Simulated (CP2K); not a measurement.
# SiC (Moissanite 3C) in CP2K: the effect of functional

The system is SiC (Moissanite 3C).

```xyz
2
Lattice="3.0816 0.0000 0.0000 1.5408 2.6687 0.0000 1.5408 0.8896 2.5161" Properties=species:S:1:pos:R:3 pbc="T T T"
Si    0.0000    0.0000    0.0000
C     4.6224    2.6687    1.8871
```

Alike in all runs:

- Program: CP2K 2026.2
- Task: band structure
- Potentials or basis: POTENTIAL_UZH Si GTH-PBE-q4, C GTH-PBE-q4; TZVP-MOLOPT-PBE-GTH basis
- Density cutoff: 9184 eV
- k mesh: 10 × 10 × 10
- Occupations: fermi-dirac, width 0.05 eV
- Spin: no spin polarisation

```csv
functional,gap on the mesh (eV),pressure (GPa)
LDA,1.41,1.8
PBEsol,1.41,1.7
HLE16,?,?
BEEF-vdW,1.81,-0.4
BLYP,1.88,6.0
r2SCAN,1.88,0.5
```

**Question.** What does the run with functional HLE16 give?

**Answer.** gap on the mesh 2.26 eV; pressure -37.7 GPa.

Caveats: the potentials were made for another functional, which shifts forces and pressure; the basis of atomic orbitals isn't converged, which shifts pressures, moduli and gaps; the potentials were made for a functional far from this one (some runs); the cell as given lies far from equilibrium (some runs).

Runs at the PBE level aren't shown here.

Wall-clock times with 2 atoms in the input: LDA band structure, 44 s; PBEsol band structure, 45 s; BLYP band structure, 46 s; HLE16 band structure, 51 s; BEEF-vdW band structure, 78 s; r2SCAN band structure, 87 s. They ran on one thread of Arm Neoverse V2. This isn't a like-for-like benchmark. The hosts were shared with other jobs, which can slow a run.
